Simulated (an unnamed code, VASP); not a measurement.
## ZrO2 in VASP and in the unnamed code

Contents of INCAR:

```
PREC = Accurate
ENCUT = 600
EDIFF = 1E-6
ISMEAR = -1
SIGMA = 0.05
LREAL = F
LASPH = T
NELM = 60
ALGO = Normal
ISIF = 3
LWAVE = F
LCHARG = F
GGA = B5
ALDAX = 1.0
AGGAX = 1.0
AGGAC = 1.0
ALDAC = 0.0
IVDW = 12
VDW_S6 = 1.0
VDW_S8 = 2.6996
VDW_A1 = 0.4298
VDW_A2 = 4.2359
IBRION = 2
NSW = 60
EDIFFG = -0.01
```

KPOINTS

```
Automatic mesh
0
Gamma
  7 7 5
```

Contents of POSCAR:

```
ZrO2
1.0
    3.5961000000      0.0000000000      0.0000000000
    0.0000000000      3.5961000000      0.0000000000
    0.0000000000      0.0000000000      5.1770000000
Zr O
2 4
Direct
    0.5000000000      0.5000000000      0.5000000000
    0.0000000000      0.0000000000      0.0000000000
    0.5000000000      0.0000000000      0.7970000000
    0.5000000000      0.0000000000      0.2970000000
    0.0000000000      0.5000000000      0.7030000000
    0.0000000000      0.5000000000      0.2030000000
```

File input.yaml:

```yaml
crystal:
  lattice:
    - [3.5961, 0.0, 0.0]
    - [0.0, 3.5961, 0.0]
    - [0.0, 0.0, 5.177]
  atoms:
    - { symbol: Zr, position: [0.5, 0.5, 0.5] }
    - { symbol: Zr, position: [0.0, 0.0, 0.0] }
    - { symbol: O, position: [0.5, 0.0, 0.797] }
    - { symbol: O, position: [0.5, 0.0, 0.297] }
    - { symbol: O, position: [0.0, 0.5, 0.703] }
    - { symbol: O, position: [0.0, 0.5, 0.203] }
hamiltonian:
  xc: blyp
  pseudopotentials: { kind: paw }
  dispersion: d3bj
kpoints:
  mp_grid: { grid: [7, 7, 5] }
scf:
  occupations: { method: fermi_dirac, width: 0.05 }
output:
  forces: true
  stress: true
  eigenvalues: true
relax:
  f_tol: 0.01
  max_steps: 40
  cell: { stress_tol: 0.05 }
```

Alike in both runs: task relaxation of cell and atoms; functional BLYP; dispersion D3(BJ); k mesh 7 × 7 × 5; occupations fermi-dirac, width 0.05 eV; no spin polarisation.

|  | VASP | unnamed code |
| --- | --- | --- |
| version | VASP 6.6.1 | unnamed code |
| potentials or method | VASP PAW PBE potentials, release 64 (Zr_sv, O) | unnamed-code PAW |
| plane-wave cutoff (eV) | 600 | 420 |
| valence electrons in the cell | 48 | 48 |

```tsv
	VASP	unnamed code	unnamed code less VASP
gap on the k mesh at the Fermi level, each at its own relaxed structure (eV)	4.05	4.08	+0.033
relaxed volume (Å³/atom)	11.40	11.38	-0.015
relaxed cell length with the largest relative difference (Å)	3.614	3.611	-0.0032
energy change over the relaxation (meV/atom)	-3	-3	+0.2
```

Caveats: the PAW data sets were made with another functional, which shifts forces and pressure a little (VASP); an odd mesh through Γ misses points on the zone boundary, where band edges often lie (VASP); odd divisions of the mesh miss points on the zone boundary, where band edges often lie, so the gap on the mesh can be too wide (unnamed code); the plane-wave basis is chosen anew once the cell has moved, so the energies of steps on either side of that aren't comparable (unnamed code); the pressure holds a Pulay correction of +0.9 GPa for the finite cutoff (unnamed code); the PAW data sets come from PBE, with cores solved anew for the run's functional, which leaves a small shift of forces and pressure (unnamed code). Zero-point motion and thermal expansion aren't in these numbers.

Time and hardware:

- unnamed code: 16 s of wall time on 2 threads of an Arm Neoverse V1, started by `dft run input.yaml --threads 2 --pin off --max-ram 5632MiB --backend cpu --events-out ev --progress --plain --runs-dir out`.

Each run was timed once on a host shared with other jobs, which can slow it. The unnamed code's time covers its whole relaxation, of 8 steps. The unnamed code was a development build. These times show the scale of the cost.
